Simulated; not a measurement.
Runs of the program on CdF2. Symmetry: Fm-3m, No. 225, cubic system. The conventional cell has a = 5.388 Å, b = 5.388 Å, c = 5.388 Å, α = 90.00°, β = 90.00°, γ = 90.00°. Cd (site symmetry m-3m) is surrounded by 8 F at 2.33 Å. F (site symmetry -43m) has 4 Cd at 2.33 Å as nearest neighbours.

```tsv
level	cutoff (eV)	gap on the mesh (eV)	pressure (GPa)
r2SCAN	293	(a)	0.0
PBEsol	293	2.96	(b)
PBE	293	3.12	5.4
LDA	292	2.82	-5.7
```

Alike in all rows: task band structure; potentials or basis all-electron LAPW, scalar-relativistic; no spin polarisation; cell as given; k mesh 9 × 9 × 9; smearing fermi-dirac 0.05 eV; basis error allowed 0.002 eV/atom.

Question: Estimate the missing entries.

Answer: (a) 3.83; (b) -0.2.

A k mesh can miss the band edges, and the runs leave out spin-orbit coupling on Cd.

Timing: 4 timed runs behind this (inputs of 3 atoms) took 8.1 to 9.7 s of wall time each, on 2 threads of Arm Neoverse V2. The hosts were shared, so the times are rough. The program was a development build.
